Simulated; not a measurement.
Put ScAl in Fm-3m (No. 225): Sc on 4a; Al on 4b. The guess for ScAl was made by a generator: species swapped into a database cell of TePb, with Al on the Te sites and Sc on the Pb sites.

The calculation used DFT PBE, scalar-relativistic, plane waves, PAW. Cutoff 420 eV, Γ-centred mesh, Gaussian smearing, no spin polarisation.

The zero of energy is the elements' standard structures at the same level; no fitted shifts are applied.

**Question.** Predict the relaxed structure.

**Answer.**

Space group Fm-3m (No. 225). a = 5.659 Å, b = 5.659 Å, c = 5.659 Å, α = 90.00°, β = 90.00°, γ = 90.00°
```tsv
atom	site	symmetry	x	y	z
Sc	4a	m-3m	0.0000	0.0000	0.0000
Al	4b	m-3m	0.5000	0.0000	0.0000
```

It has the rock salt type. Sc has 6 Al at 2.83 Å; Al has 6 Sc at 2.83 Å.

**Question.** Where does its energy lie, and is it a metal?

**Answer.** The formation energy is +0.13 eV/atom and the gap on the 18×18×18 mesh of the 2-atom cell is 0 eV (a metal). A positive value: parting into the elements would lower its energy.

The last run used Gaussian smearing of 0.10 eV. A structure relaxed within its symmetry needn't be a true minimum. Another cell of ScAl relaxed alike, in Pm-3m (a Materials Project cell), lies 0.58 eV/atom lower, so this cell isn't the stable form at this level.

Wall time of the runs with 2 atoms in the input, where recorded: PBE single point (2 runs), 0.62 to 2.2 s each; PBE cell relaxation (3 runs), 3.1 to 15 s each. They ran on one thread of Arm Neoverse V2. Each time covers all that its run computed. The hosts were shared with other jobs. The program was a development build.
